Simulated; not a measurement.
A 6-atom cell of HgIBr (Cmc2_1) from a materials database, relaxed with r2SCAN+rVV10, was run in a plane-wave code under altered settings. All numbers are computed, without spin polarisation but where a row says otherwise.

```yaml
crystal:
  lattice:
    - [2.27647, -3.60106, 0.00000]
    - [2.27647, 3.60106, 0.00000]
    - [0.00000, 0.00000, 13.07662]
  atoms:
    - { symbol: Hg, position: [0.84213, 0.15787, 0.50059] }
    - { symbol: Hg, position: [0.15787, 0.84213, 0.00059] }
    - { symbol: I, position: [0.88905, 0.11095, 0.13862] }
    - { symbol: I, position: [0.11095, 0.88905, 0.63862] }
    - { symbol: Br, position: [0.58406, 0.41594, 0.37278] }
    - { symbol: Br, position: [0.41594, 0.58406, 0.87278] }
```

The base run's other keys:
```yaml
kpoints:
  mp_grid: { grid: [4, 4, 2] }
hamiltonian:
  xc: pbe
scf:
  occupations: { method: fixed }
  n_extra_bands: 5
```

It takes 7 iterations with 4173 plane waves at 420 eV and 14 k points, and leaves a mean stress of +1.92 GPa. The gap over this mesh is 1.991 eV. It ran on 4 threads of Intel(R) Xeon(R) Processor @ 2.50GHz (Skylake/Cascade Lake), on a shared host.

Outcomes, with energy and stress as changes against the base:
```tsv
setting	outcome	ΔF (meV/atom)	Δ mean stress (GPa)	gap on the mesh (eV)	iterations	wall time
scf.occupations: methfessel_paxton 0.2	converged	0.0	0.00	1.991	7	7.2 s
scf.occupations: gaussian 0.2	converged	0.0	0.00	1.991	7	6.9 s
kpoints.mp_grid.grid: [2, 2, 2]	converged	+145	+1.53	1.944	7	5 s
scf.mixing.beta: 0.05	converged	0.0	0.00	1.991	13	10 s
accuracy: high	converged	0.0	0.00	1.991	10	8.2 s
basis.ecutwfc: 250	converged, warned	+854	-0.14	1.990	7	3.7 s
scf.occupations: methfessel_paxton 0.05	converged	0.0	0.00	1.991	7	5.6 s
scf.n_extra_bands: 0	converged	0.0	0.00	1.991	7	5.5 s
scf.n_extra_bands: 1	converged	0.0	0.00	1.991	7	7.1 s
scf.occupations: fermi_dirac 0.2	converged	-0.3	+0.01	1.993	7	7.7 s
basis.ecutrho_ratio: 8	converged	0.0	0.00	1.991	7	9.3 s
scf.convergence.dr2_threshold: 1.0	converged, warned	0.0	0.0	1.991	6	9.1 s
```
A dash marks a value that wasn't obtained or can't be compared. Stress is positive in compression. The base took 7.4 s.

- kpoints.mp_grid.grid: [2, 2, 2]. The free energy moves by +145 meV an atom, the mean stress by +1.53 GPa and the gap on the mesh by -0.048 eV (to 1.944). The mesh is too coarse.
- basis.ecutwfc: 250. 1909 plane waves in place of 4173. The free energy moves by +854 meV an atom, the mean stress by -0.14 GPa and the gap on the mesh by -0.001 eV (to 1.990). The basis is too small: these are errors of the cutoff. Warned: cutoff below recommended.
- scf.convergence.dr2_threshold: 1.0. It converges in 6 iterations against the base's 7. Even so loose a threshold leaves the results unchanged here, which can't be counted on. Warned: force scf threshold loose, stress scf threshold loose.

Within 1 meV an atom, 0.1 GPa and 0.005 eV of the base stay: scf.occupations: methfessel_paxton 0.2; scf.occupations: gaussian 0.2; scf.mixing.beta: 0.05; accuracy: high; scf.occupations: methfessel_paxton 0.05; scf.n_extra_bands: 0; scf.n_extra_bands: 1; scf.occupations: fermi_dirac 0.2; basis.ecutrho_ratio: 8; scf.convergence.dr2_threshold: 1.0.

Spin-orbit coupling is left out; in compounds of Pb, Bi, Tl or Hg it can lower a gap by up to about 1 eV, split its edges or invert the bands.
